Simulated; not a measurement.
Set up this calculation, as the native input.

```yaml
Task: band structure
Functional: r2SCAN50
Potentials_or_basis: built-in PAW
Cutoff: "500 eV (not typed: the program's choice for these potentials)"
k_mesh: 4 × 4 × 2
Occupations: fermi-dirac, width 0.05 eV
Spin: no spin polarisation
Path: "[[\"G\", \"M\", \"K\", \"G\", \"A\", \"L\", \"H\", \"A\"], [\"L\", \"M\"], [\"K\", \"H\"]]"
Points_for_each_segment_of_the_path: 4
```

GaP:

```
Ga P
1.0
     3.84172    0.00000    0.00000
    -1.92086    3.32703    0.00000
     0.00000    0.00000    6.33293
Ga P
2 2
Direct
  0.33333 0.66667 0.00005
  0.66667 0.33333 0.50005
  0.33333 0.66667 0.37395
  0.66667 0.33333 0.87395
```

Measurements of this composition are mostly on another form, of space group No. 216.

The input as run:

input.yaml

```yaml
crystal:
  lattice:
    - [3.8417188846, 0.0, 0.0]
    - [-1.9208594423, 3.3270261483, 0.0]
    - [0.0, 0.0, 6.33293273]
  atoms:
    - { symbol: Ga, position: [0.3333333333, 0.6666666667, 5.449e-05] }
    - { symbol: Ga, position: [0.6666666667, 0.3333333333, 0.50005449] }
    - { symbol: P, position: [0.3333333333, 0.6666666667, 0.37394551] }
    - { symbol: P, position: [0.6666666667, 0.3333333333, 0.87394551] }
hamiltonian:
  xc: r2scan50
  pseudopotentials: { kind: paw }
kpoints:
  mp_grid: { grid: [4, 4, 2] }
  band_path:
    path:
      - [[0.0, 0.0, 0.0], [0.5, 0.0, 0.0], [0.3333333333, 0.3333333333, 0.0], [0.0, 0.0, 0.0], [0.0, 0.0, 0.5], [0.5, 0.0, 0.5], [0.3333333333, 0.3333333333, 0.5], [0.0, 0.0, 0.5]]
      - [[0.5, 0.0, 0.5], [0.5, 0.0, 0.0]]
      - [[0.3333333333, 0.3333333333, 0.0], [0.3333333333, 0.3333333333, 0.5]]
    npoints: 4
scf:
  occupations: { method: fermi_dirac, width: 0.05 }
  n_extra_bands: 10
output:
  forces: true
  stress: true
  eigenvalues: true
  fatbands: false
  write_density: true
  write_potential: true
  elf: true
  volumetric_format: npy
```

Potentials or basis: built-in PAW.

The run is started by

```bash
$ dft run input.yaml --threads 2 --pin off --max-ram 5632MiB --backend cpu --events-out ev --progress --plain --runs-dir out
```

Results of the run:

```yaml
Pressure: -1.4 GPa
Largest_force: 0.013 eV/Å
Band_gap_on_the_k_mesh: 4.39 eV, indirect (least direct gap 4.52 eV)
Band_gap_along_the_path: 4.37 eV, indirect (least direct gap 4.52 eV)
```

Caveat: the k mesh is coarse (spacing up to 0.50 Å⁻¹), so the values aren't converged, least of all with exact exchange; the PAW data sets come from PBE, with cores solved anew for the run's functional, which leaves a small shift of forces and pressure; the thresholds are loose for stress.

Wall time 7.8 min on 2 threads of Intel(R) Xeon(R) Processor @ 2.50GHz (Skylake/Cascade Lake) (shared host), peak memory 1.1 GiB.
